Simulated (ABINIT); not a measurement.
Wanted: the native input for an ABINIT 10.8.3 (patched build) run.

- Task: equation of state
- Functional: LDA
- Potentials or basis: JTH PAW LDA v2.0
- Cutoff: 517 eV
- k mesh: 10 × 10 × 10
- Occupations: fermi-dirac, width 0.05 eV
- Spin: no spin polarisation
- Fine-grid cutoff: 1034.03 eV

The system is WC.

```
CELL_PARAMETERS angstrom
0.00000 2.19268 2.19268
2.19268 0.00000 2.19268
2.19268 2.19268 0.00000
ATOMIC_POSITIONS crystal
W 0.00000 0.00000 0.00000
C 0.50000 0.50000 0.50000
```

Measurements of this composition are mostly on another form, of space group No. 187.

These files were run (other wordings do the same):

run.abi

```
ndtset 7
getwfk -1
scalecart1 3*0.9795861087
scalecart2 3*0.9864848297
scalecart3 3*0.9932883884
scalecart4 3*1.0000000000
scalecart5 3*1.0066227096
scalecart6 3*1.0131594038
scalecart7 3*1.0196128224

pp_dirpath "./"
pseudos "W.LDA_PW-JTH.xml, C.LDA_PW-JTH.xml"

acell 3*1.0
rprim
     0.0000000000     4.1435722378     4.1435722378
     4.1435722378     0.0000000000     4.1435722378
     4.1435722378     4.1435722378     0.0000000000
ntypat 2
znucl 74 6
natom 2
typat 1 2
xred
     0.0000000000     0.0000000000     0.0000000000
     0.5000000000     0.5000000000     0.5000000000

ecut 19.0
pawecutdg 38.0

kptopt 1
ngkpt 10 10 10
nshiftk 1
shiftk 0.0 0.0 0.0

ixc 7

nband 13
occopt 3
tsmear 0.00183747

nstep 100
tolvrs 1.0e-9

iomode 3
prtwf 1
prtden 0
prteig 0
prtebands 0
enunit 1
```

Potentials or basis: JTH PAW LDA v2.0.

Command:

```bash
$ abinit run.abi > log 2>&1
```

Results of the run:

```yaml
Equilibrium_volume: 10.09 Å³/atom
Bulk_modulus: 405 GPa
Pressure_derivative_of_the_bulk_modulus: 4.4
```

Caveat: pressures at fixed basis lie under the slope of the energies.

Run time: 57 s on 1 thread of Arm Neoverse V2 (shared host), peak memory 0.12 GiB.
